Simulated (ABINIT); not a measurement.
The system is K2S.

```
CELL_PARAMETERS angstrom
0.00000 3.70694 3.70694
3.70694 0.00000 3.70694
3.70694 3.70694 0.00000
ATOMIC_POSITIONS crystal
K 0.25000 0.25000 0.25000
K 0.75000 0.75000 0.75000
S 0.00000 0.00000 0.00000
```

The cell is a database's computed one.

```yaml
Program: ABINIT 10.8.3 (patched build)
Task: single point
Functional: PBE
Potentials_or_basis: JTH PAW PBE v2.0
Cutoff: 544 eV
k_mesh: 6 × 6 × 6
Occupations: fermi-dirac, width 0.05 eV
Spin: no spin polarisation
```

On this cell: pressure 0.4 GPa; largest force zero by symmetry; band gap on the k mesh 2.37 eV, indirect (least direct gap 2.56 eV).

The same run follows on a disturbed copy (atoms moved at random, drawn with an rms of 0.05 Å):

```xyz
3
Lattice="0.0000 3.7069 3.7069 3.7069 0.0000 3.7069 3.7069 3.7069 0.0000" Properties=species:S:1:pos:R:3 pbc="T T T"
K     1.8438    1.9068    1.8337
K     5.5974    5.5805    5.5629
S     0.0563   -0.0258    0.0169
```

Q: What does the disturbed cell give?

A: The energy moves by +2.9 meV/atom; pressure 0.5 GPa; largest force 0.162 eV/Å; band gap on the k mesh 2.36 eV, indirect (least direct gap 2.54 eV).

Forces on the atoms (eV/Å):
```
K    0.093 -0.099  0.037
K   -0.004 -0.030  0.004
S   -0.089  0.129 -0.041
```

Stress tensor (GPa, compression positive):
```
 0.47  0.02 -0.06
 0.02  0.46  0.09
-0.06  0.09  0.47
```

A k mesh can miss the band edges.

Of two timed runs behind this (PBE single point; inputs of 3 atoms), the shorter took 31 s of wall time and the longer 6.4 min, on one thread of Arm Neoverse V2. Launch command: `abinit run.abi > log 2>&1`. The hosts were shared, so the times are rough.
